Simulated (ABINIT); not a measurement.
HfPd:

```
CELL_PARAMETERS angstrom
3.30558 0.00000 0.00000
0.00000 3.30558 0.00000
0.00000 0.00000 3.30558
ATOMIC_POSITIONS crystal
Hf 0.00000 0.00000 0.00000
Pd 0.50000 0.50000 0.50000
```

The cell comes from a database or a generator and needn't be the stable form of this composition.

Base run:

| Property | Result |
| --- | --- |
| Program | ABINIT 10.8.3 (patched build) |
| Functional | PBEsol |
| Potentials or basis | PseudoDojo NC SR PBEsol v0.4.1 standard |
| Cutoff | 1116 eV |
| k mesh | 8 × 8 × 8 |
| Occupations | fermi-dirac, width 0.05 eV |
| Spin | no spin polarisation |

Its results: band gap on the k mesh none (metal or under the smearing width); pressure -2.6 GPa.

Task: The run is repeated on the same cell with these changes: potentials or basis from PseudoDojo NC SR PBEsol v0.4.1 standard to JTH PAW PBE v2.0; cutoff from 1116 eV to 626 eV; k mesh from 8 × 8 × 8 to 6 × 6 × 6. What comes out?

Result: Band gap on the k mesh none (metal or under the smearing width); pressure -3.5 GPa.

Caveats: spin-orbit coupling is left out, which moves the levels of the heavy elements (some runs); the PAW data sets were made with another functional, which shifts forces and pressure a little (some runs).

Wall time of the runs with 2 atoms in the input: PBEsol single point, 40 s; PBEsol band structure, 2.2 min. They ran on one thread of Arm Neoverse V2. Launch command: `abinit run.abi > log 2>&1`. Each time covers all that its run computed. The hosts were shared, so the times are rough.
